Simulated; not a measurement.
SrBi2O6:

```xyz
9
Lattice="5.5406 0.0000 0.0000 -2.7703 4.7983 0.0000 0.0000 0.0000 5.3400" Properties=species:S:1:pos:R:3 pbc="T T T"
Bi    2.7703    1.5994    2.6700
Bi    0.0000    3.1989    2.6700
Sr    0.0000    0.0000    0.0000
O     1.7392    3.0124    3.8640
O     2.0622    0.0000    3.8640
O    -1.0311    1.7859    3.8640
O     1.0311    1.7859    1.4760
O    -1.7392    3.0124    1.4760
O     3.4784    0.0000    1.4760
```

* Program: an electronic-structure code
* Task: relaxation of cell and atoms
* Functional: LDA
* Potentials or basis: built-in PAW
* Cutoff: 420 eV (not typed: the program's choice for these potentials)
* k mesh: 6 × 6 × 5
* Occupations: fermi-dirac, width 0.05 eV
* Spin: no spin polarisation

At the start: volume 15.77 Å³/atom.

Task: How do energy, volume and symmetry change on relaxing?

Result: It ends after 6 steps and the volume is 15.37 Å³/atom (-2.6 %); space group P-31m (No. 162, to 0.05 Å).

The path:
| step | energy change (eV) | largest force (eV/Å) | volume (Å³) |
| --- | --- | --- | --- |
| 1 | 0.0000 | 0.2928 | 141.97 |
| 2 | -0.0609 | 0.0411 | 137.93 |
| 3 | -0.0587 | 0.0044 | 138.77 |
| 4 | -0.0457 | 0.0043 | 138.77 |
| 5 | -0.0482 | 0.0079 | 138.31 |
| 6 | -0.0460 | 0.0078 | 138.31 |

Final structure:
```cif
data_structure
_symmetry_space_group_name_H-M 'P 1'
_symmetry_Int_Tables_number 1
_cell_length_a 5.5296
_cell_length_b 5.5296
_cell_length_c 5.2231
_cell_angle_alpha 90.000
_cell_angle_beta 90.000
_cell_angle_gamma 120.000
_cell_volume 138.31
loop_
_atom_site_label
_atom_site_type_symbol
_atom_site_fract_x
_atom_site_fract_y
_atom_site_fract_z
_atom_site_occupancy
Bi1 Bi 0.66667 0.33333 0.50000 1
Bi2 Bi 0.33333 0.66667 0.50000 1
Sr1 Sr 0.00000 0.00000 0.00000 1
O1 O 0.63097 0.63097 0.72234 1
O2 O 0.36903 0.00000 0.72234 1
O3 O 0.00000 0.36903 0.72234 1
O4 O 0.36903 0.36903 0.27766 1
O5 O 0.00000 0.63097 0.27766 1
O6 O 0.63097 0.00000 0.27766 1
```

Caveat: the plane-wave basis is chosen anew once the cell has moved, so the energies of steps on either side of that aren't comparable; the pressure holds a Pulay correction of +0.8 GPa for the finite cutoff; the PAW data sets come from PBE, with cores solved anew for the run's functional, which leaves a small shift of forces and pressure.

Run time: the LDA cell relaxation behind this (9 atoms in its input) took 28 s of wall time on 4 threads of Intel Xeon at 2.7 GHz, with a peak memory of 0.6 GiB. Command: `dft run input.yaml --threads 4 --pin off --max-ram 11264MiB --backend cpu --events-out ev --progress --plain --runs-dir out`. The host was shared, so the time is rough. The program was a development build.
